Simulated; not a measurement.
## Zr3N4 — 14N nuclear quadrupole resonance

Cell: a structure deposited in the COD, its atoms then relaxed with PBE in this cell.

```cif
data_Zr3N4
_symmetry_space_group_name_H-M 'I-43d'
_symmetry_Int_Tables_number 220
_cell_length_a 6.7400
_cell_length_b 6.7400
_cell_length_c 6.7400
_cell_angle_alpha 90.000
_cell_angle_beta 90.000
_cell_angle_gamma 90.000
loop_
_atom_site_label
_atom_site_type_symbol
_atom_site_symmetry_multiplicity
_atom_site_Wyckoff_symbol
_atom_site_fract_x
_atom_site_fract_y
_atom_site_fract_z
Zr Zr 12 a 0.3750 0.0000 0.2500
N N 16 c 0.0687 0.0687 0.0687
```

One atom of each set is listed; the run and its k-mesh use a cell of 14 atoms with edges of 5.84, 5.84, 5.84 Å.

Level of theory: DFT, PBE, plane waves and PAW, scalar-relativistic, 420 eV cutoff, Γ-centred 6×6×6 k-points, Fermi–Dirac smearing 0.02 eV.

14N: I = 1, Q = 20.44 mb (year-2017 value). Static lattice, zero field.

**Question.** The simulated lines lie at 0.212 MHz. What are |C_Q|, η and |V_zz| at N?

**Answer.** For I = 1 the lines are ν± = (3/4)|C_Q|(1 ± η/3) and ν₀ = |C_Q|η/2. Here |C_Q| = 0.283 MHz, η = 0.00 and |V_zz| = 0.57 × 10²¹ V/m². The calculation gives V_zz positive; the lines don't show the sign. The site has 6 Zr at 2.23–2.44 Å.

An axis of threefold or higher order runs through N, so V_zz lies along it and η is zero.

Without spin–orbit coupling (the program notes it for Zr) the gradients can shift by some per cent, and by up to a factor of two, as the program warns. With a gap of 0.7 eV on this mesh, small gradients can still move by 0.1 × 10²¹ V/m² or more as the k-mesh gets denser.

Run time: the run behind this (14 atoms in its input) needed 18 s (wall time) on 4 threads of Intel Xeon Platinum 8259CL (Skylake/Cascade Lake), with a peak memory of 0.74 GiB. Launch command: `dft run input.yaml --threads 4 --pin off --max-ram 8192MiB --backend cpu --events-out ev --progress --plain --runs-dir out`. The host was shared, and the program was a development build.
